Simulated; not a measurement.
Crystal: MnAu.

```xyz
2
Lattice="3.1887 0.0000 0.0000 0.0000 3.1887 0.0000 0.0000 0.0000 3.3099" Properties=species:S:1:pos:R:3 pbc="T T T"
Au    0.0000    0.0000    0.0000
Mn    1.5944    1.5944    1.6549
```

The cell comes from a database or a generator and needn't be the stable form of this composition.

Base run:

- Program: an electronic-structure code
- Functional: PBEsol
- Potentials or basis: all-electron LAPW, non-relativistic
- Cutoff: 248 eV
- Density cutoff: 993 eV
- Basis error allowed: 0.001 eV/atom
- k mesh: 8 × 8 × 8
- Occupations: fermi-dirac, width 0.05 eV
- Spin: collinear spin, ferromagnetic start
- Starting moments: [0.0, 4.0] μB

Its results: pressure 6.1 GPa; net moment 3.99 μB per cell; site moments Au +0.03; Mn +3.92 μB.

**Question.** After a change of settings the same cell gave: pressure -13.2 GPa; net moment 4.02 μB per cell; site moments Au +0.07; Mn +3.89 μB. Which change was it?
A. potentials or basis from all-electron LAPW, non-relativistic to all-electron PAW datasets made for the crystal
B. functional from PBEsol to LDA; potentials or basis from all-electron LAPW, non-relativistic to all-electron LAPW, scalar-relativistic
C. potentials or basis from all-electron LAPW, non-relativistic to all-electron LAPW, scalar-relativistic; hubbard terms from none to Au d U = 4 eV, Mn d U = 4 eV
D. potentials or basis from all-electron LAPW, non-relativistic to all-electron LAPW, scalar-relativistic

**Answer.** B.

Caveats: relativity is left out, which matters for the heavier elements (some runs).

Not every run made on this cell is shown here.

Cost: 9 timed runs behind this (inputs of 2 atoms) needed 22 s to 2 min of wall time each (median 39 s), on 2 threads of Arm Neoverse V2 or Intel Xeon at 2.5 GHz (Skylake/Cascade Lake). Of these: PBEsol band structure (4 runs), 22 to 35 s each; LDA band structure, 2 min. The times give a sense of scale, and aren't a controlled comparison. The hosts were shared, and the program was a development build.
